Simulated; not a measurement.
Computed with an electronic-structure code, DFT PBE, scalar-relativistic, plane waves, PAW.

Levels along Γ–M–K–Γ–A–L–H–A | L–M | H–K, in eV from the Fermi level, sorted by energy at each point. Points in fractions of the primitive reciprocal vectors: Γ (0.000 0.000 0.000), M (0.500 0.000 0.000), K (0.333 0.333 0.000), A (0.000 0.000 0.500), L (0.500 0.000 0.500), H (0.333 0.333 0.500).
```csv
point,"k (1/Å, with 2π)",band 24,band 25,band 26,band 27,band 28,band 29,band 30
Γ,0.000,-1.83,-1.50,-1.50,-0.99,0.08,0.08,0.13
-,0.126,-1.99,-1.98,-1.67,-0.90,0.17,0.17,0.26
-,0.251,-2.85,-2.35,-2.01,-0.85,0.29,0.29,0.59
-,0.377,-3.38,-2.75,-2.36,-0.86,0.45,0.48,0.71
-,0.503,-3.40,-3.13,-2.65,-0.95,0.66,0.69,0.71
-,0.628,-3.48,-3.42,-2.87,-1.07,0.52,0.92,0.98
-,0.754,-3.82,-3.46,-2.99,-1.18,0.38,1.04,1.22
M,0.880,-4.14,-3.47,-3.02,-1.22,0.31,1.07,1.27
-,0.952,-4.13,-3.49,-3.16,-1.10,0.33,1.08,1.25
-,1.025,-4.11,-3.54,-3.47,-0.83,0.37,1.10,1.19
-,1.098,-4.07,-3.85,-3.61,-0.50,0.43,1.10,1.11
-,1.170,-4.17,-4.03,-3.69,-0.19,0.52,1.02,1.08
-,1.243,-4.14,-4.00,-3.76,0.09,0.64,0.94,0.99
-,1.315,-4.10,-4.00,-3.81,0.32,0.76,0.87,0.87
K,1.388,-4.04,-4.04,-3.83,0.43,0.82,0.82,0.88
-,1.533,-4.27,-3.88,-3.76,0.17,0.76,0.78,0.91
-,1.678,-4.18,-3.65,-3.54,-0.19,0.70,0.80,0.99
-,1.823,-3.78,-3.33,-3.19,-0.48,0.71,0.82,0.88
-,1.968,-3.52,-2.93,-2.74,-0.67,0.59,0.74,0.75
-,2.114,-3.09,-2.47,-2.22,-0.79,0.34,0.52,0.58
-,2.259,-2.10,-2.04,-1.73,-0.88,0.18,0.22,0.28
Γ,2.404,-1.83,-1.50,-1.50,-0.99,0.08,0.08,0.13
-,2.468,-1.99,-1.56,-1.56,-0.89,0.09,0.09,0.19
-,2.532,-2.34,-1.71,-1.71,-0.69,0.13,0.13,0.35
-,2.596,-2.77,-1.91,-1.91,-0.48,0.18,0.18,0.54
-,2.661,-3.14,-2.12,-2.12,-0.26,0.25,0.25,0.67
-,2.725,-3.02,-2.33,-2.33,-0.04,0.33,0.33,0.69
-,2.789,-2.88,-2.53,-2.53,0.20,0.43,0.43,0.63
A,2.853,-2.72,-2.72,-2.72,0.46,0.46,0.53,0.53
-,2.979,-2.84,-2.75,-2.75,0.43,0.43,0.54,0.54
-,3.105,-3.12,-2.82,-2.82,0.22,0.22,0.57,0.57
-,3.231,-3.39,-2.93,-2.93,-0.04,-0.04,0.65,0.65
-,3.356,-3.54,-3.05,-3.05,-0.26,-0.26,0.81,0.81
-,3.482,-3.60,-3.16,-3.16,-0.37,-0.37,1.02,1.02
-,3.608,-3.63,-3.23,-3.23,-0.40,-0.40,1.26,1.26
L,3.733,-3.63,-3.26,-3.26,-0.41,-0.41,1.39,1.39
-,3.806,-3.65,-3.31,-3.31,-0.37,-0.37,1.36,1.36
-,3.878,-3.71,-3.44,-3.44,-0.28,-0.28,1.33,1.33
-,3.951,-3.89,-3.52,-3.52,-0.15,-0.15,1.30,1.30
-,4.024,-4.16,-3.56,-3.56,-0.02,-0.02,1.17,1.17
-,4.096,-4.44,-3.57,-3.57,0.10,0.10,1.06,1.06
-,4.169,-4.68,-3.58,-3.58,0.18,0.18,0.98,0.98
H,4.241,-4.80,-3.58,-3.58,0.22,0.22,0.95,0.95
-,4.386,-4.48,-3.57,-3.57,0.13,0.13,0.98,0.98
-,4.532,-4.00,-3.55,-3.55,0.00,0.00,0.81,0.81
-,4.677,-3.54,-3.51,-3.51,-0.04,-0.04,0.57,0.57
-,4.822,-3.42,-3.15,-3.15,0.06,0.06,0.44,0.44
-,4.967,-3.19,-2.89,-2.89,0.24,0.24,0.44,0.44
-,5.112,-2.88,-2.76,-2.76,0.43,0.43,0.50,0.50
A,5.257,-2.72,-2.72,-2.72,0.46,0.46,0.53,0.53
L,5.257,-3.63,-3.26,-3.26,-0.41,-0.41,1.39,1.39
-,5.322,-3.59,-3.31,-3.21,-0.59,-0.23,1.37,1.39
-,5.386,-3.60,-3.35,-3.16,-0.76,-0.07,1.34,1.36
-,5.450,-3.67,-3.39,-3.12,-0.92,0.06,1.28,1.32
-,5.514,-3.78,-3.42,-3.08,-1.05,0.17,1.20,1.30
-,5.579,-3.93,-3.45,-3.05,-1.15,0.25,1.13,1.28
-,5.643,-4.07,-3.46,-3.03,-1.20,0.29,1.09,1.27
M,5.707,-4.14,-3.47,-3.02,-1.22,0.31,1.07,1.27
H,5.707,-4.80,-3.58,-3.58,0.22,0.22,0.95,0.95
-,5.771,-4.62,-3.60,-3.60,0.24,0.24,0.83,1.06
-,5.835,-4.43,-3.65,-3.65,0.29,0.29,0.72,1.14
-,5.900,-4.25,-3.74,-3.74,0.38,0.38,0.62,1.19
-,5.964,-4.08,-3.84,-3.84,0.48,0.48,0.54,1.19
-,6.028,-3.95,-3.94,-3.94,0.48,0.60,0.60,1.08
-,6.092,-4.01,-4.01,-3.86,0.44,0.72,0.72,0.97
K,6.157,-4.04,-4.04,-3.83,0.43,0.82,0.82,0.88
```

The cell has space group P6_3/mmc, 4 atoms and 54 electrons in the valence of the PAW potentials, and holds 2 elements, among them Sc; it is relaxed at this level.

Cutoff 420 eV, k mesh 12×12×8. No spin polarisation.

**Question.** Which material gives these bands?

**Answer.** ScTe, conventional cell a = 4.123 Å, b = 4.123 Å, c = 6.987 Å, α = 90.00°, β = 90.00°, γ = 120.00°. Other compounds weren't ruled out.

Spin-orbit coupling is left out, which matters for the bands of heavy elements.

It was relaxed from a cell as deposited in COD.

Wall time of the runs with 4 atoms in the input, where recorded: PBE single point, 40 s; PBE cell relaxation, 42 s. They ran on one thread of AMD EPYC 9R45 (Zen 5). Launch command: `dft run input.yaml --threads 1 --pin off --max-ram 2560MiB --backend cpu --events-out ev --progress --plain --runs-dir out`. Each time covers all that its run computed. The hosts were shared, and the program was a development build.
